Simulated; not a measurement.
Crystal: ZrNi.

```
CELL_PARAMETERS angstrom
1.63400 -4.96850 0.00000
1.63400 4.96850 0.00000
0.00000 0.00000 4.10100
ATOMIC_POSITIONS crystal
Zr 0.36090 0.63910 0.75000
Zr 0.63910 0.36090 0.25000
Ni 0.08170 0.91830 0.75000
Ni 0.91830 0.08170 0.25000
```

Base run:

| Item | Value |
| --- | --- |
| Program | unnamed code |
| Functional | r2SCAN |
| Potentials or basis | all-electron LAPW, scalar-relativistic |
| Cutoff | 255 eV |
| Density cutoff | 1019 eV |
| Basis error allowed | 0.002 eV/atom |
| k mesh | 9 × 9 × 7 |
| Occupations | fermi-dirac, width 0.05 eV |
| Spin | collinear spin, ferromagnetic start |
| Starting moments | [0.0, 0.0, 1.0, 1.0] μB |

Its results: pressure -1.1 GPa; net moment 0.00 μB per cell; largest force 0.105 eV/Å.

Problem. After a change of settings the same cell gave: pressure -8.7 GPa; net moment 0.00 μB per cell; largest force 0.188 eV/Å. Which change was it?
A. functional from r2SCAN to PBEsol; basis error allowed from 0.002 eV/atom to 0.001 eV/atom
B. functional from r2SCAN to PBEsol
C. functional from r2SCAN to LDA

Solution. C.

Not every run made on this cell is shown here.

Wall-clock times with 4 atoms in the input: LDA band structure, 78 s; PBEsol band structure, 79 s; PBEsol single point, 80 s; r2SCAN band structure, 2 min. They ran on 4 threads of Arm Neoverse V1 or Intel Xeon Platinum 8259CL (Skylake/Cascade Lake). This isn't a like-for-like benchmark. The hosts were shared, and the program was a development build.
